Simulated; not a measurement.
Relaxed (021) slab cut from AlCl$_{3}$ (space group C2/m (No. 12)); the slab's formula is AlCl3, its outer planes Cl (top) and Cl (bottom):

```
CELL_PARAMETERS angstrom
5.93383 0.00000 0.00000
-1.05692 8.09450 0.00000
0.00000 0.00000 25.74350
ATOMIC_POSITIONS crystal
Cl 0.05632 0.31238 0.29138
Cl 0.42664 0.62151 0.25931
Al 0.40199 0.45221 0.32125
Cl 0.54091 0.20894 0.32929
Cl 0.74806 0.57286 0.35743
Al 0.87997 0.32492 0.36981
Cl 0.97455 0.06517 0.39019
Cl 0.22590 0.47417 0.39805
Cl 0.48724 0.92057 0.44572
Cl 0.73628 0.31756 0.45400
Al 0.83233 0.05855 0.47410
Cl 0.96769 0.80855 0.48956
Cl 0.17350 0.17704 0.51044
Al 0.30887 0.92704 0.52590
Cl 0.40491 0.66803 0.54600
Cl 0.65395 0.06502 0.55428
Cl 0.91529 0.51142 0.60195
Cl 0.16665 0.92043 0.60981
Al 0.26123 0.66068 0.63019
Cl 0.39314 0.41273 0.64257
Cl 0.60029 0.77665 0.67071
Al 0.73920 0.53338 0.67875
Cl 0.71456 0.36408 0.74069
Cl 0.08488 0.67321 0.70862
```

Method: DFT PBEsol, scalar-relativistic, plane waves, PAW. Settings: cutoff 420 eV, Γ-centred mesh 5×4×1 on the computed 24-atom cell, Gaussian smearing of 0.05 eV; no spin polarisation. The cell repeats along c with a dipole correction in the vacuum.

The potential is the smooth part; its values at the atoms depend on the PAW datasets.

Q: How does the plane-averaged electrostatic potential energy of an electron run along c, counted from the top of the valence band?

A: z (Å), V (eV) and a bar:
```
     1.72       7.78 ##############################
     2.00       7.78 ##############################
     2.29       7.78 ##############################
     2.57       7.78 ##############################
     2.86       7.78 ##############################
     3.15       7.78 ##############################
     3.43       7.78 ##############################
     3.72       7.78 ##############################
     4.00       7.78 ##############################
     4.29       7.78 ##############################
     4.58       7.77 ##############################
     4.86       7.76 ##############################
     5.15       7.73 ##############################
     5.43       7.63 #############################
     5.72       7.39 #############################
     6.01       6.70 ##########################
     6.29       5.62 ######################
     6.58       4.74 ###################
     6.86       3.96 ################
     7.15       3.38 ##############
     7.44       3.09 #############
     7.72       2.49 ###########
     8.01       1.91 #########
     8.30       1.51 ########
     8.58       0.63 ####
     8.87      -0.08 ##
     9.15       0.27 ###
     9.44       0.36 ###
     9.73      -0.15 ##
    10.01      -0.15 ##
    10.30       0.70 #####
    10.58       2.20 ##########
    10.87       3.04 #############
    11.16       2.16 ##########
    11.44       0.70 #####
    11.73      -0.01 ##
    12.01       0.10 ##
    12.30       0.41 ####
    12.59      -0.08 ##
    12.87      -0.59
    13.16      -0.08 ##
    13.44       0.41 ####
    13.73       0.10 ##
    14.02      -0.01 ##
    14.30       0.70 #####
    14.59       2.16 ##########
    14.87       3.04 #############
    15.16       2.20 ##########
    15.45       0.70 #####
    15.73      -0.15 ##
    16.02      -0.15 ##
    16.30       0.36 ###
    16.59       0.27 ###
    16.88      -0.08 ##
    17.16       0.63 ####
    17.45       1.51 ########
    17.73       1.91 #########
    18.02       2.49 ###########
    18.31       3.09 #############
    18.59       3.38 ##############
    18.88       3.96 ################
    19.16       4.74 ###################
    19.45       5.62 ######################
    19.74       6.70 ##########################
    20.02       7.39 #############################
    20.31       7.63 #############################
    20.59       7.73 ##############################
    20.88       7.76 ##############################
    21.17       7.77 ##############################
    21.45       7.78 ##############################
    21.74       7.78 ##############################
    22.02       7.78 ##############################
    22.31       7.78 ##############################
    22.60       7.78 ##############################
    22.88       7.78 ##############################
    23.17       7.78 ##############################
    23.46       7.78 ##############################
    23.74       7.78 ##############################
    24.03       7.78 ##############################
```

The vacuum level lies 7.78 eV above the top of the valence band.

Cost: 1 run of about 58 core-minutes, on Arm Neoverse V2 (shared hosts).